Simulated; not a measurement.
**Alloying HgBr with I**

Level of theory: DFT PBE+D3(BJ), scalar-relativistic, plane waves, PAW. Settings: 420 eV cutoff, 6×6×4 k-mesh, Gaussian smearing of 0.02 eV, no spin polarisation.

Reference structure (relaxed):

```
Hg Br
1.0
    -2.32517   -2.32517   -5.64068
    -2.32517   -2.32517    5.64068
    -4.65034    4.65034    0.00000
Hg Br
4 4
Direct
  0.38455 0.61545 0.50000
  0.88455 0.11545 0.00000
  0.61545 0.38455 0.50000
  0.11545 0.88455 0.00000
  0.15456 0.84544 0.50000
  0.65456 0.34544 0.00000
  0.84544 0.15456 0.50000
  0.34544 0.65456 0.00000
```

I takes some of the 4 Br sites (atoms counted from 1 in the order above); cell and atoms are relaxed within the symmetry of each ordered start. The mixing energy is per mixed site over the two end members in this structure and cell, which needn't be the stable phases, so a gain doesn't show that the mixture is stable. These are small ordered cells, not random alloys. Gaps are Kohn–Sham gaps, read on the k-mesh where the zone wasn't searched.

Spin-orbit coupling is left out, which matters for the bands and energies of heavy elements.

(1) Give the relaxed cell with I on sites 6 8.

Answers

(1)
```xyz
8
Lattice="-2.3883 -2.3883 -5.7961 -2.3883 -2.3883 5.7961 -4.7626 4.7626 0.0000" Properties=species:S:1:pos:R:3 pbc="T T T"
Hg   -4.7696   -0.0070    1.3192
Hg   -2.3883   -2.3883   -4.4872
Hg   -4.7696   -0.0070   -1.3192
Hg   -2.3883   -2.3883    4.4872
Br   -4.7696   -0.0070    3.9456
I    -2.3883   -2.3883   -1.7307
Br   -4.7696   -0.0070   -3.9456
I    -2.3883   -2.3883    1.7307
```
Mixing energy 20.8 meV/site, space group Cmmm (65).

Cost: 3 runs of about 7.8 core-minutes in all, on Arm Neoverse V2 (shared hosts).